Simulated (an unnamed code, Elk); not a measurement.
# Deep levels in YHg

```
CELL_PARAMETERS angstrom
3.68200 0.00000 0.00000
0.00000 3.68200 0.00000
0.00000 0.00000 3.68200
ATOMIC_POSITIONS crystal
Y 0.50000 0.50000 0.50000
Hg 0.00000 0.00000 0.00000
```

Atom numbers follow the list: Y1, Hg2.

The conventional cell has a = 3.682 Å, b = 3.682 Å, c = 3.682 Å, α = 90.00°, β = 90.00°, γ = 90.00°. Y (atom 1) is surrounded by 8 Hg at 3.19 Å. Around Hg (atom 2) lie 8 Y at 3.19 Å.

The cell is COD entry 1523310, as deposited and not checked against the literature; nothing was relaxed.

Spin polarisation is left out, and whether a magnetic state lies lower isn't shown here.

Level of theory: Elk 11.2.3 with local patches, DFT, PBE, all-electron APW+lo, Dirac cores, scalar-relativistic bands.

Settings: a Γ-centred 8×8×8 k mesh, Fermi–Dirac smearing of 0.0816 eV, R·Kmax = 8 on the mean sphere radius, lmax = 10, no spin polarisation; the unnamed code's LAPW agrees with Elk's plain run of this crystal in finding no gap (where the two part, Elk's levels and gaps are left out).

Levels are Kohn–Sham eigenvalues in eV below the Fermi level. Cores are solved by the Dirac equation on point nuclei, without Breit or QED terms; the bands are scalar-relativistic. These are initial-state values: measured binding energies are usually larger (except deep s levels of the heaviest atoms), while splittings and shifts carry over better.

Y1 (sphere radius 2.60 bohr, 36.74 e inside): 1s 16855.6, 2s 2305.3, 2p1/2 2103.8, 2p3/2 2027.1, 3s 363.88, 3p1/2 289.80, 3p3/2 277.81, 3d3/2 147.50, 3d5/2 145.35

Problem. List the core levels of Hg2.

Solution. 1s 83047.4, 2s 14704.8, 2p1/2 14105.7, 2p3/2 12157.6, 3s 3487.5, 3p1/2 3218.3, 3p3/2 2786.8, 3d3/2 2342.3, 3d5/2 2249.8, 4s 765.16, 4p1/2 649.82, 4p3/2 545.62, 4d3/2 357.43, 4d5/2 338.01, 4f5/2 95.85, 4f7/2 91.66, 5s 115.52.

Problem. What are the spin–orbit splittings of the core shells of Hg2?

Solution. 2p 1948.1 eV, 3p 431.5 eV, 3d 92.5 eV, 4p 104.2 eV, 4d 19.4 eV, 4f 4.2 eV.

Shifts from these values (positive: deeper below the Fermi level) under changes of the run:

```json
{"change": "volume scaled by 0.98", "Y1 1s (eV)": "-0.08", "Y1 3d5/2 (eV)": "-0.08", "Hg2 1s (eV)": "+0.04", "Hg2 5s (eV)": "+0.05"}
{"change": "functional LDA", "Y1 1s (eV)": "-25.37", "Y1 3d5/2 (eV)": "+0.09", "Hg2 1s (eV)": "?", "Hg2 5s (eV)": "+0.11"}
{"change": "functional revPBE", "Y1 1s (eV)": "?", "Y1 3d5/2 (eV)": "+0.01", "Hg2 1s (eV)": "+1.96", "Hg2 5s (eV)": "0.00"}
{"change": "volume scaled by 1.02", "Y1 1s (eV)": "+0.08", "Y1 3d5/2 (eV)": "+0.08", "Hg2 1s (eV)": "-0.04", "Hg2 5s (eV)": "-0.04"}
{"change": "volume scaled by 1.04", "Y1 1s (eV)": "+0.16", "Y1 3d5/2 (eV)": "+0.15", "Hg2 1s (eV)": "-0.08", "Hg2 5s (eV)": "-0.09"}
{"change": "volume scaled by 0.96", "Y1 1s (eV)": "-0.17", "Y1 3d5/2 (eV)": "-0.16", "Hg2 1s (eV)": "+0.08", "Hg2 5s (eV)": "+0.10"}
```

Problem. Fill in "Hg2 1s (eV)" for the row "functional LDA".

Solution. -66.29.

Problem. Fill in "Y1 1s (eV)" for the row "functional revPBE".

Solution. +0.94.

Wall times with 2 atoms in the input: unnamed code, 38 s, on one thread of Arm Neoverse N1 or Arm Neoverse V1 (where recorded). The times give a sense of scale. Some hosts were shared, so the times are rough. The unnamed code was a development build.
